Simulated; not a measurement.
**Deforming TiS$_{2}$**

```
CELL_PARAMETERS angstrom
3.41200 0.00000 0.00000
-1.70600 2.95488 0.00000
0.00000 0.00000 5.69500
ATOMIC_POSITIONS crystal
Ti 0.00000 0.00000 0.00000
S 0.33333 0.66667 0.25000
S 0.66667 0.33333 0.75000
```

Atoms are numbered in the order listed.

The geometry is COD entry 1537865, unchecked; take it as a test cell. It is an old determination, and later ones may differ.

These are results of DFT, LDA, all-electron LAPW, scalar-relativistic, not measurements.

Numerical set-up: a Γ-centred 12×12×7 k mesh, Fermi–Dirac smearing of 0.05 eV, basis error target 1 meV/atom, no spin polarisation.

The unchanged cell is at -6.26 GPa.

In a metal, stresses and small energies carry noise from the k mesh.

x, y and z are the Cartesian axes of the cell as listed; fractional coordinates follow a strain, and an engineering shear is twice the off-diagonal strain component.

With equal xy, yz and zx engineering shear strains of -2 %: energy change +4 meV/atom; stress change (xx, yy, zz, yz, xz, xy) -0.28, 0.42, 0.07, 1.49, 1.12, 0.79 GPa, compression positive; change of the force on S2 (0.120, 0.164, 0.009) eV/Å.

Task: With this change (equal xy, yz and zx engineering shear strains of -1 %), what becomes of the energy and stress and forces?

Result: Energy change under 1 meV/atom; stress change (xx, yy, zz, yz, xz, xy) -0.15, 0.18, 0.02, 0.74, 0.57, 0.40 GPa, compression positive; change of the force on S2 (0.061, 0.081, 0.002) eV/Å.

With equal xy, yz and zx engineering shear strains of +1 %: energy change under 1 meV/atom; stress change (xx, yy, zz, yz, xz, xy) 0.17, -0.14, 0.02, -0.73, -0.58, -0.40 GPa, compression positive; change of the force on S2 (-0.062, -0.080, 0.002) eV/Å.

Task: With this change (equal xy, yz and zx engineering shear strains of +2 %), what becomes of the energy and stress and forces?

Result: Energy change +4 meV/atom; stress change (xx, yy, zz, yz, xz, xy) 0.36, -0.22, 0.07, -1.45, -1.18, -0.79 GPa, compression positive; change of the force on S2 (-0.126, -0.157, 0.009) eV/Å.

Time and hardware: 5 timed runs behind this (inputs of 3 atoms) took 58 s to 1.8 min of wall time each (median 1.7 min), on one thread of Arm Neoverse V1 or Intel Xeon Platinum 8488C (Sapphire Rapids). Launch command: `dft run input.yaml --threads 1 --pin off --max-ram 4096MiB --backend cpu --events-out ev --progress --plain --runs-dir out`. The hosts were shared with other jobs. The program was a development build.
